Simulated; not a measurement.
# BePd: straining the crystal, uniaxial strain along c

One table from this session's results is given with a row withheld; the runs are named, their logs left out.

Program: an electronic-structure code. Level of theory: DFT PBE, scalar-relativistic, plane waves, PAW. These are calculated values, not measurements.

2 further runs of the same task are left out: 2 set aside as unsound or not needed.

## Starting point

The structure is cubic, space group Pm-3m (No. 221). The conventional cell has a = 2.829 Å, b = 2.829 Å, c = 2.829 Å, α = 90.00°, β = 90.00°, γ = 90.00°. Around Be (site symmetry m-3m) lie 8 Pd at 2.45 Å. Pd (site symmetry m-3m) is surrounded by 8 Be at 2.45 Å.

Coordinates:

```cif
data_structure
_symmetry_space_group_name_H-M 'Pm-3m'
_symmetry_Int_Tables_number 221
_cell_length_a 2.8288
_cell_length_b 2.8288
_cell_length_c 2.8288
_cell_angle_alpha 90.000
_cell_angle_beta 90.000
_cell_angle_gamma 90.000
_cell_volume 22.64
loop_
_atom_site_label
_atom_site_type_symbol
_atom_site_symmetry_multiplicity
_atom_site_Wyckoff_symbol
_atom_site_fract_x
_atom_site_fract_y
_atom_site_fract_z
_atom_site_occupancy
Be1 Be 1 a 0.00000 0.00000 0.00000 1
Pd1 Pd 1 b 0.50000 0.50000 0.50000 1
```

This cell was relaxed beforehand with the same method: volume 11.32 Å³/atom, gap on the mesh none (metal).

The first run:

Contents of input.yaml:

```yaml
crystal:
  lattice:
    - [2.8287553152, 0.0, 0.0]
    - [0.0, 2.8287553152, 0.0]
    - [0.0, 0.0, 2.8287553152]
  atoms:
    - { symbol: Be, position: [0.0, 0.0, 0.0] }
    - { symbol: Pd, position: [0.5, 0.5, 0.5] }
basis:
  ecutwfc: 420
kpoints:
  mp_grid: { grid: [14, 14, 14] }
hamiltonian:
  xc: pbe
scf:
  occupations: { method: gaussian, width: 0.1 }
output:
  forces: true
  stress: true
  eigenvalues: true
```

Steps of the session up to this table: Reference cell for the strains; At -1.0 %; The cell strained by +1.0 %; Strain -2.0 %; At +2.0 %; Strain -3.0 %; The cell strained by +3.0 %.

One table of the session follows, with a row left open; its other results are not shown here.

Lengths are those of the vectors of the cell that was run; stresses in GPa:

| strain (%) | ΔE (meV/atom) | a (Å) | b (Å) | c (Å) |
| --- | --- | --- | --- | --- |
| -3.0 | 4.0 | 2.859 | 2.859 | 2.744 |
| -2.0 | 1.0 | 2.851 | 2.851 | 2.772 |
| -1.0 | 0.0 | 2.841 | 2.841 | 2.800 |
| +0.0 | 0.0 | 2.829 | 2.829 | 2.829 |
| +1.0 | 0.1 | 2.816 | 2.816 | 2.857 |
| +2.0 | ? | ? | ? | ? |
| +3.0 | 0.6 | 2.791 | 2.791 | 2.914 |

Estimate the missing values for strain (%) = +2.0.

Worked estimate for «ΔE (meV/atom)». A straight line through the neighbours (1.0, 0.1) and (3.0, 0.6) gives 0.1 + (0.6 − 0.1) × (2.0 − 1.0) / (3.0 − 1.0) = 0.3; a parabola fitted to 3 rows on both sides gives 0.3.

The run gave: ΔE (meV/atom): 0.4; a (Å): 2.802; b (Å): 2.802; c (Å): 2.885. In «ΔE (meV/atom)» the line misses by -0.1 and the parabola by -0.1.

ΔE is over the unstrained cell. Stress in GPa, positive in compression, on the Cartesian axes of the input. 

Wall times with 2 atoms in the input: PBE single point, 2.7 s; PBE cell relaxation (7 runs), 9.3 to 34 s each. They ran on one thread of Arm Neoverse V1 (where recorded). Each time covers all that its run computed. Some hosts were shared, so the times are rough. The program was a development build.
